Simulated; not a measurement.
Input for the program (plane-wave DFT, PAW):

```yaml
crystal:
  lattice:
    - [3.48907708, 0.0, 0.0]
    - [0.0, 3.48907708, 0.0]
    - [0.0, 0.0, 3.48907708]
  atoms:
    - { symbol: Sc, position: [0.5, 0.5, 0.5] }
    - { symbol: Ag, position: [0.0, 0.0, 0.0] }
basis:
  ecutwfc: 420
kpoints:
  mp_grid: { grid: [12, 12, 12] }
hamiltonian:
  xc: pbe
scf:
  occupations: { method: gaussian, width: 0.1 }
output:
  forces: true
  stress: true
  eigenvalues: true
```

It can be run as
```bash
dft run input.yaml --threads 1 --pin off --backend cpu --events-out ev --progress --plain --runs-dir out  # memory cap (--max-ram) not shown
```

Method: DFT PBE, scalar-relativistic, plane waves, PAW.

Part of what the program printed, abridged (final results; tables in files aren't shown):

```
SCF 1 converged in 6 iterations: F = -9726.929443 eV  dr2 = 5.48e-8
SCF converged after 6 iterations
Free energy (F): -9726.929443 eV
Harris-Foulkes:  -9726.929443 eV  (|F-HF|=4.65e-9)
Internal energy: -9726.923268 eV  (E = F + TS)
E sigma→0 (E₀):  -9726.926355 eV
Entropy (-TS):   -0.006176 eV (-3.088 meV/atom)
Fermi energy:    12.604647 eV
--- Per-component energies (eV) ---
  E_band       = -472.550346
  E_kinetic    = 785.467628
  E_local      = -3498.047764  (includes V_loc(G=0)·N_el)
  E_nonlocal   = 159.452568
  E_hartree    = 1484.409983
  E_xc         = -289.441540
  E_vxc        = -364.342295  (∫ρ·V_xc dr)
  E_paw        = -4855.009523  (= ΣΔE_a)
  E_vpaw       = -523.907491  (= ΣTr[D̂ρ^β])
  E_aug_tail   = 0.000322  (compensation charges beyond the density's cutoff)
  E_ewald      = -3513.754941
  E_smearing   = -0.006176  (= −TS)
--- Forces (eV/Å), atoms counted from 1 ---
  atom   1  Sc     0.00000000     0.00000000     0.00000000
  atom   2  Ag     0.00000000     0.00000000     0.00000000
--- Stress (GPa, compression-positive) ---
       -3.307679       0.000000       0.000000
        0.000000      -3.307679       0.000000
        0.000000       0.000000      -3.307679
  P = ⅓ Tr σ = -3.3077 GPa (-33.077 kbar)
--- Band table (eV; the first three rows and the last of 84) ---
  k-point 0: bands = ["-79.8344", "-43.2772", "-43.2772", "-43.2772", "-37.6656", "-16.2086", "-16.2086", "-16.2086", "6.0589", "7.1913", "7.1913", "8.0740", "8.0740", "8.0740", "13.0860", "13.0860", "15.0222", "15.0222", "15.0222"]
  k-point 1: bands = ["-79.8344", "-43.2778", "-43.2772", "-43.2772", "-37.6650", "-16.2162", "-16.2081", "-16.2081", "6.1590", "7.2091", "7.2311", "8.0600", "8.0600", "8.0807", "13.0628", "13.0813", "14.8780", "14.8780", "15.0091"]
  k-point 2: bands = ["-79.8344", "-43.2792", "-43.2771", "-43.2771", "-37.6633", "-16.2368", "-16.2067", "-16.2067", "6.4465", "7.2585", "7.3516", "8.0225", "8.0225", "8.0995", "12.9981", "13.0112", "14.5483", "14.5483", "14.9734"]
  k-point 83: bands = ["-79.8336", "-43.2836", "-43.2836", "-43.2836", "-37.6408", "-16.2949", "-16.2949", "-16.2949", "7.4238", "7.4238", "7.4238", "8.5607", "8.5607", "11.5004", "11.5004", "11.5004", "15.5157", "15.5157", "15.9786"]
```

The calculation finished and met its thresholds.

Cost: the PBE single point behind this (2 atoms in its input) needed 2.3 s (wall time) on one thread (processor not recorded). The program was a development build.
